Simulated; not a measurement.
# PdTe (TePd-type): a single-point run

Aim: a sound single-point run of PdTe (TePd-type). The structure is shown as the input types it.

Method: DFT PBE, scalar-relativistic, plane waves, PAW.

9 further runs of the same task are left out: 7 for a known fault of the program, 2 set aside as unsound or not needed. Runs told in other sessions of the task aren't counted.

## Step 1: Starting point

The structure is hexagonal, space group P6_3/mmc (No. 194). The conventional cell has a = 4.163 Å, b = 4.163 Å, c = 5.643 Å, α = 90.00°, β = 90.00°, γ = 120.00°. Te (site symmetry -6m2) is surrounded by 6 Pd at 2.79 Å. Pd (site symmetry -3m) has 6 Te at 2.79 Å and 2 Pd at 2.82 Å in its first shell of neighbours.

Coordinates:

```
Te Pd
1.0
     4.16280    0.00000    0.00000
    -2.08140    3.60509    0.00000
     0.00000    0.00000    5.64278
Te Pd
2 2
Cartesian
  0.0000 2.4034 1.4107
  2.0814 1.2017 4.2321
  0.0000 0.0000 0.0000
  0.0000 0.0000 2.8214
```

## Step 2: Running it

File input.yaml:

```yaml
crystal:
  lattice:
    - [4.162798438077, 2.894187409733e-11, 0.0]
    - [-2.081399219064, 3.605089198194, 0.0]
    - [0.0, 0.0, 5.642775682369]
  atoms:
    - { symbol: Te, position: [0.3333333333333, 0.6666666666667, 0.25] }
    - { symbol: Te, position: [0.6666666666667, 0.3333333333333, 0.75] }
    - { symbol: Pd, position: [-2.35027353224e-34, -2.108933498429e-34, 0.0], spin: 2.0 }
    - { symbol: Pd, position: [-2.27233210847e-34, -2.153567011624e-34, 0.5], spin: 2.0 }
basis:
  ecutwfc: 420
  ecutrho_ratio: 4
kpoints:
  mp_grid: { grid: [1, 1, 1] }
hamiltonian:
  xc: pbe
scf:
  occupations: { method: gaussian, width: 0.05 }
  max_iter: 50
output:
  forces: true
  stress: true
magnetization:
  spin_polarized: true
```

On the command line:

```console
$ dft run input.yaml --threads 4 --pin off --max-ram 8192MiB --backend cpu --events-out ev --progress --plain --runs-dir out
```

**Question.** How will this run end, and is anything wrong with its input?

The program finished normally, with warnings (seeded moment not kept). It gives a pressure of 24 GPa, which is large; a structure far from rest gives such values too, whatever the setting.

In the input, kpoints.mp_grid.grid is [1, 1, 1]. The zone is sampled at a single point, which suits only large cells or molecules.

To check: set kpoints.mp_grid.grid to [6, 6, 4].

Time and hardware: of two timed runs behind this (inputs of 4 atoms), the shorter took 1.9 s of wall time and the longer 4.7 s, on 4 threads of Arm Neoverse V1. For example: PBE single point, 4.7 s. The hosts were shared, and the program was a development build.
